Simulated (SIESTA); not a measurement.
The system is BPO4.

```
P O B
1.0
    -2.16600    2.16600    3.32000
     2.16600   -2.16600    3.32000
     2.16600    2.16600   -3.32000
P O B
1 4 1
Cartesian
  0.0000 0.0000 0.0000
  3.2057 0.5978 -0.8698
  1.5682 1.0397 4.1898
  -1.0397 1.5682 2.4502
  0.5978 1.1263 0.8698
  0.0000 2.1660 1.6600
```

Base run:

| Property | Result |
| --- | --- |
| Program | SIESTA 5.4.2 |
| Functional | PBE |
| Potentials or basis | PseudoDojo 0.4 standard (PBE files) |
| Basis | DZP (energy shift 0.003 Ry) |
| Grid cutoff | 800 Ry |
| Energy shift | 0.003 Ry |
| k mesh | 9 × 9 × 9 |
| Occupations | fermi-dirac, width 0.05 eV |
| Spin | no spin polarisation |

Its results: band gap on the k mesh 7.93 eV, indirect (least direct gap 8.11 eV); pressure 10.0 GPa; largest force 1.316 eV/Å.

**Question.** The run is repeated on the same cell with these changes: functional from PBE to LDA; potentials or basis from PseudoDojo 0.4 standard (PBE files) to PseudoDojo 0.4 standard (LDA files). What comes out?

**Answer.** Band gap on the k mesh 7.78 eV, indirect (least direct gap 7.98 eV); pressure 0.2 GPa; largest force 1.238 eV/Å.

Caveats: the basis of atomic orbitals isn't converged, which shifts pressures, moduli and gaps; forces of over 1 eV/Å show positions far from the minimum, so gaps and moduli don't describe the material at rest; an odd mesh through Γ misses points on the zone boundary, where band edges often lie (some runs).

Wall times with 6 atoms in the input: LDA band structure, 81 s on one thread of Arm Neoverse V2; PBE single point, 1.7 min on one thread of Arm Neoverse V1. Launch command of the longer: `siesta < BPO4.fdf > BPO4.out 2>&1`. This isn't a like-for-like benchmark. The hosts were shared with other jobs, which can slow a run.
